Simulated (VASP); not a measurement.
The system is ErS.

```xyz
2
Lattice="0.0000 2.7210 2.7210 2.7210 0.0000 2.7210 2.7210 2.7210 0.0000" Properties=species:S:1:pos:R:3 pbc="T T T"
Er    0.0000    0.0000    0.0000
S     2.7210    2.7210    2.7210
```

Base run:

* Program: VASP 6.6.1
* Functional: r2SCAN
* Potentials or basis: VASP PAW PBE potentials, release 64 (Er, S)
* Cutoff: 520 eV
* k mesh: 6 × 6 × 6
* Occupations: fermi-dirac, width 0.05 eV
* Spin: collinear spin, ferromagnetic start
* Starting moments: [3.0, 0.0] μB

Its results: net moment 2.68 μB per cell.

Problem. The run is repeated on the same cell with these changes: functional from r2SCAN to PW91. What comes out?

Solution. Net moment 2.30 μB per cell.

Caveats: the magnetic or orbital state may not be the lowest.

Of two timed runs behind this (inputs of 2 atoms), the shorter needed 7.8 min of wall time and the longer 37 min, on one MPI rank of Intel Xeon Platinum 8259CL (Skylake/Cascade Lake). The hosts were shared, so the times are rough.
